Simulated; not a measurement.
**ScAl2 (Fd-3m): electronic heat capacity and spin susceptibility from the density of states**

Computed with an electronic-structure code, DFT PBE, scalar-relativistic, plane waves, PAW.

Settings: cutoff 420 eV, Γ-centred mesh 8×8×8 on the computed 6-atom cell, Gaussian smearing of 0.10 eV; no spin polarisation.

Relaxed cell: Fd-3m, a = 7.587 Å, b = 7.587 Å, c = 7.587 Å, α = 90.00°, β = 90.00°, γ = 90.00°, 6 atoms in the primitive cell. Whether it is the stable form of this composition wasn't checked.

The density of states at the Fermi level is 3.657 states/eV in the cell of 6 atoms (2 formula units; both spins, tetrahedra on a 12×12×12 mesh).

What Sommerfeld coefficient and Pauli susceptibility does this give?

Per formula unit N(E_F) = 1.829 states/eV. γ = (π²/3) k_B² N(E_F) N_A = 2.357 mJ/(mol K²) per state/eV, so γ = 4.3 mJ/(mol K²), a mole of formula units. χ_P = μ_B² N(E_F) N_A = 3.23×10⁻⁵ emu/mol per state/eV gives 5.9×10⁻⁵ emu/mol. This is the bare band result: a measured γ of the same phase is as a rule larger by a factor 1 + λ from phonons and spin fluctuations, the spin part of χ is larger by the Stoner factor, and a measured χ also holds orbital and core terms. N(E_F) at one energy is sensitive to the mesh where the density of states has sharp peaks.

Timing: a run of the PBE single point behind this (6 atoms in its input) took 53 s of wall time on one thread of Intel Xeon Platinum 8375C (Ice Lake), with a peak memory of 0.48 GiB. Launch command: `dft run input.yaml --threads 1 --pin off --max-ram 2560MiB --backend cpu --events-out ev --progress --plain --runs-dir out`. The host was shared with other jobs. The program was a development build.
